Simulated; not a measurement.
**How fast does C move in Al?**

Theory: DFT PBE, scalar-relativistic, plane waves, PAW. Run with 420 eV cutoff, 3×3×3 k-mesh, Gaussian smearing of 0.10 eV, no spin polarisation.

Host crystal, relaxed:

```yaml
crystal:
  lattice:
    - [0.00000, 2.02081, 2.02081]
    - [2.02081, 0.00000, 2.02081]
    - [2.02081, 2.02081, 0.00000]
  atoms:
    - { symbol: Al, position: [0.00000, 0.00000, 0.00000] }
```

In a supercell of 27 host sites, interstitial C hops to an equivalent place, moving 2.86 Å. Climbing-image nudged elastic band at fixed cell; the order of the saddle wasn't checked, and the small cell leaves errors of about a tenth of an eV.

```tsv
image	path (Å)	E − E(0) (eV)
0	0.00	0.000
1	0.98	0.732
2	1.96	0.856
3	2.73	0.496
4	3.51	0.000
```

Question: What are the barriers forward and back, and what attempt frequency does the shape suggest?

Answer: Forward 0.86 eV, back 0.86 eV, the ends being level. For a sinusoidal profile E_b sin²(πx/l), with the C atom alone moving, ν = (1/l)√(E_b/2m) = 6.5×10¹² s⁻¹, within an order of magnitude of the customary 10¹³ s⁻¹; a true prefactor needs the vibrations at the minimum and at the saddle.

Question: With ν = 10¹³ s⁻¹, give the forward jump rate along this one path, the wait 1/k for that jump, the diffusivity D ≈ l²k and the distance √(Dt) covered in an hour at 300, 600 and 1000 K, taking the host as solid throughout.

Answer: k = ν exp(−E_b/k_BT):
```json
{"T (K)": "300", "k (1/s)": "0.041", "wait (s)": "24", "D (cm²/s)": "3.3×10⁻¹⁷", "√(Dt) in 1 h (nm)": "3.5"}
{"T (K)": "600", "k (1/s)": "6.4×10⁵", "wait (s)": "1.6×10⁻⁶", "D (cm²/s)": "5.2×10⁻¹⁰", "√(Dt) in 1 h (nm)": "1.4×10⁴"}
{"T (K)": "1000", "k (1/s)": "4.8×10⁸", "wait (s)": "2.1×10⁻⁹", "D (cm²/s)": "3.9×10⁻⁷", "√(Dt) in 1 h (nm)": "3.8×10⁵"}
```

D = l²k holds for six equivalent jumps in three dimensions (z l²k/6) and is a scale otherwise. Long-range transport needs a connected net of such jumps, and traps slow it. D is that of an interstitial already there. An error of 0.1 eV in the barrier changes k by a factor of 48 at 300 K and 3.2 at 1000 K.

Cost: 1 run of about 21 core-minutes, on Arm Neoverse V1 (shared hosts).